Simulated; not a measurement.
# What moves the field gradients of TeH2O4?

Cell of run 1: a computed structure from the Materials Project (it need not be an observed phase).

Space group P2_1/c (No. 14); a = 5.8950, b = 4.8531, c = 5.2249 Å, β = 116.15°.

```
site  Wyckoff  site symmetry       x       y       z
  Te       2a             -1  0.0000  0.5000  0.5000
   H       4e              1  0.6084  0.2597  0.1980
  O7       4e              1  0.6634  0.3650  0.3760
 O11       4e              1  0.1107  0.1867  0.3585
```

One atom of each set is listed.

All runs are DFT with the program (plane waves and PAW, scalar-relativistic unless spin–orbit coupling is named, Γ-centred meshes, Fermi–Dirac smearing where given) in this cell.

Run 1: PBE, atoms as given; 420 eV, 4×4×5 k-points, smearing 0.02 eV.
Run 2: r2SCAN, atoms as given; 500 eV, 4×4×5 k-points, smearing 0.02 eV.
Run 3: PBE with spin–orbit coupling, atoms as given; 420 eV, 4×4×5 k-points, smearing 0.02 eV.

| run | Te V_zz (η) | O7 V_zz (η) | O11 V_zz (η) |
| --- | --- | --- | --- |
| 1 | -10.38 (0.27) | -13.83 (0.80) | 15.04 (0.54) |
| 2 | ? | ? | ? |
| 3 | -10.36 (0.27) | -13.85 (0.80) | 15.07 (0.54) |

V_zz in 10²¹ V/m²; 3 of the 4 sets of like atoms are followed.

(1) Estimate the row of run 2.

Answers

(1) Te: -10.89 (0.26); O7: -14.17 (0.80); O11: 15.27 (0.54). It lies nearest to run 1, from whose tensors on these sites it differs by 0.57 at most (largest principal value of the difference, on Te). Taken one at a time, the functional (r2SCAN with its higher cutoff) moves the tensors on these sites by up to 0.57 (largest principal value of the change, on Te), spin–orbit coupling by 0.05 (Te).

In runs 1, 3 the atoms aren't at the calculated equilibrium (largest force 0.60, 0.61 eV/Å). The cell isn't the equilibrium one in runs 1, 3 (calculated pressure 9, 9 GPa), and the entry's cell may itself be off.

Time and hardware: 3 timed runs behind this (inputs of 14 atoms) needed 18 s to 2.4 min of wall time each, on one thread of Arm Neoverse V2. Launch command: `dft run input.yaml --threads 1 --pin off --max-ram 2560MiB --backend cpu --events-out ev --progress --plain --runs-dir out`. The hosts were shared, so the times are rough. The program was a development build.
